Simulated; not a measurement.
Runs of the program on CrN. It takes space group P-6m2 (No. 187, hexagonal). Conventional cell: a = 2.672 Å, b = 2.672 Å, c = 2.579 Å, α = 90.00°, β = 90.00°, γ = 120.00°. Around Cr (site symmetry -6m2) lie 6 N at 2.01 Å. N (site symmetry -6m2) has 6 Cr at 2.01 Å as nearest neighbours. The cell comes from a database or a generator and needn't be the stable form of this composition.

```tsv
task	level	cell	k mesh	cutoff (eV)	points for each segment of the path	mesh quality	gap on the mesh (eV)	moment (μB)	V0 of scaled cells (Å³/atom)	B0 (GPa)
relaxation of cell and atoms	HSE03	relaxed	6 × 6 × 5	420	-	coarse	none	0.97	-	-
band structure	r2SCAN	as given	11 × 11 × 10	500	14	not flagged	none	0.45	-	-
equation of state	r2SCAN	as given	11 × 11 × 10	500	-	not flagged	-	-	7.96	(b)
single point	PBEsol0	as given	6 × 6 × 5	420	-	coarse	none	0.12	-	-
equation of state	LDA	as given	11 × 11 × 10	420	-	not flagged	-	-	7.63	(a)
```

Alike in all rows: potentials or basis built-in PAW; spin collinear, ferromagnetic start; smearing fermi-dirac 0.05 eV.

**Question.** Fill in the values left out.

**Answer.** (a) 418; (b) 358.

Caveats: some runs use coarse meshes; the PAW data sets come from PBE, with cores solved anew for the run's functional, which leaves a small shift of forces and pressure; the magnetic or orbital state may not be the lowest (some runs); a cell with one magnetic atom can't hold antiferromagnetic order, which such compounds often take (some runs); the cell was scaled at fixed shape and fractional positions, which overstates the stiffness of a crystal with free parameters, most of all of layers and chains (some runs); the plane-wave basis is chosen anew once the cell has moved, so the energies of steps on either side of that aren't comparable (some runs).

A k mesh can miss the band edges.

A gap of «none» marks a metal or a gap under the smearing width.

Not every run made on this cell is shown here.

Wall times with 2 atoms in the input: r2SCAN band structure, 18 s on 2 threads; LDA equation of state, 30 s on 2 threads; PBEsol0 single point, 43 s on 2 threads; r2SCAN equation of state, 82 s on 2 threads; HSE03 cell relaxation, 3 min on one NVIDIA H100 GPU, with 2 threads. They ran on 2 threads of AMD EPYC 7R13 (Zen 3) or Arm Neoverse V1, plus one NVIDIA H100 GPU for one of the runs. This isn't a like-for-like benchmark. The hosts were shared, and the program was a development build.
